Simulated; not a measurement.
Field gradients at the nuclei in NaB3H8

The cell is a Materials Project structure (computed, not necessarily an observed phase).

```xyz
24
Lattice="4.7139 0.0000 0.0000 0.0000 8.4318 0.0000 0.0000 0.0000 5.9841" Properties=species:S:1:pos:R:3 pbc="T T T"
Na    2.3569    4.2159    5.6836
Na    0.0000    0.0000    0.3006
B     0.0000    4.2159    2.9313
B     2.3569    0.0000    3.0528
B     2.3569    7.5412    4.5933
B     0.0000    3.3253    1.3908
B     0.0000    5.1065    1.3908
B     2.3569    0.8906    4.5933
H     2.3569    7.0372    3.4290
H     0.0000    2.8213    2.5551
H     0.0000    5.6105    2.5551
H     2.3569    1.3946    3.4290
H     3.6875    4.2159    3.5763
H     1.0264    4.2159    3.5763
H     1.3306    0.0000    2.4078
H     3.3833    0.0000    2.4078
H     1.0175    5.5884    0.9364
H     3.6964    5.5884    0.9364
H     3.3744    1.3725    5.0477
H     1.3395    7.0593    5.0477
H     3.6964    2.8434    0.9364
H     1.0175    2.8434    0.9364
H     3.3744    7.0593    5.0477
H     1.3395    1.3725    5.0477
```

Sites (sets of like atoms) are named by element and the number of their first atom in this list.

Method: Kohn–Sham DFT, r2SCAN, plane waves and PAW, scalar-relativistic, 500 eV cutoff, Γ-centred 7×4×6 k-points, Fermi–Dirac smearing 0.05 eV.

Conventions: |V_zz| ≥ |V_yy| ≥ |V_xx|, η = (V_xx − V_yy)/V_zz, C_Q = eQV_zz/h.

²³Na: I = 3/2, Q = 104.0 mb; 10B: I = 3, Q = 84.59 mb; ²H: I = 1, Q = 2.858 mb. Quadrupole moments are those of Pyykkö's year-2017 table.

```csv
site,atoms (order as listed),first shell,V_zz (10²¹ V/m²),η,C_Q (MHz)
Na,"1, 2",6 H at 2.28–2.49 Å,-0.29,0.66,-0.731
B3,"3, 4","4 H at 1.21–1.44 Å, 2 B at 1.78 Å",1.92,0.68,3.93
B5,"5, 6, 7, 8","3 H at 1.21–1.27 Å, 2 B at 1.78 Å; also 2 Na at 3.03 Å",0.98,0.30,1.99
H9,"9, 10, 11, 12","2 B at 1.27–1.44 Å, angle 82°",1.20,0.82,0.083
H13,"13, 14, 15, 16",1 B at 1.21 Å,1.96,0.02,0.135
H17,"17, 18, 19, 20, 21, 22, …",1 B at 1.21 Å,1.87,0.04,0.129
```

At H13 and H17 V_zz points along its bond to B (within 3°) in each case.

The largest force is 0.4 eV/Å, so the atoms aren't at the calculated equilibrium and relaxing them would move these values.

The run took 74 s of wall time (74 s of CPU time) and 1.1 GiB at its peak, on 1 thread of Arm Neoverse V2 (aarch64; 8 cores open to the job, memory cap 2.5 GiB, no GPU), a shared host with a load of 0.7 a core.
